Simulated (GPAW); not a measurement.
TaRu:

```
Ta Ru
1.0
     3.05300    0.00000    0.00000
     0.00000    3.05300    0.00000
     0.00000    0.00000    3.38900
Ta Ru
1 1
Direct
  0.50000 0.50000 0.50000
  0.00000 0.00000 0.00000
```

Base run:

```yaml
Program: GPAW 26.7.0
Functional: AM05
Potentials_or_basis: PAW data sets generated in the run's folder for this functional
Cutoff: 600 eV
Basis: pw
k_mesh: 9 × 9 × 8
Occupations: fermi-dirac, width 0.05 eV
Spin: no spin polarisation
```

Its results: band gap on the k mesh none (metal or under the smearing width); pressure -6.1 GPa.

Q: After a change of settings the same cell gave: band gap on the k mesh none (metal or under the smearing width); pressure -5.0 GPa. Which change was it?
A. functional from AM05 to LDA; potentials or basis from PAW data sets generated in the run's folder for this functional to the program's PAW data sets (release 1.2.1) made for this functional
B. functional from AM05 to r2SCAN; potentials or basis from PAW data sets generated in the run's folder for this functional to GPAW PAW data sets (gpaw-data 1.2.1)
C. functional from AM05 to PBEsol
D. functional from AM05 to PBE; potentials or basis from PAW data sets generated in the run's folder for this functional to GPAW PAW data sets (gpaw-data 1.2.1)

A: C.

Timing: 9 timed runs behind this (inputs of 2 atoms) took 20 to 69 s of wall time each (median 24 s), on one thread of Intel Xeon 6975P-C (Granite Rapids). For example: PBE single point, 23 s; LDA single point, 25 s; AM05 single point, 26 s; SCAN single point, 69 s. The times give a sense of scale, and aren't a controlled comparison. The hosts were shared with other jobs.
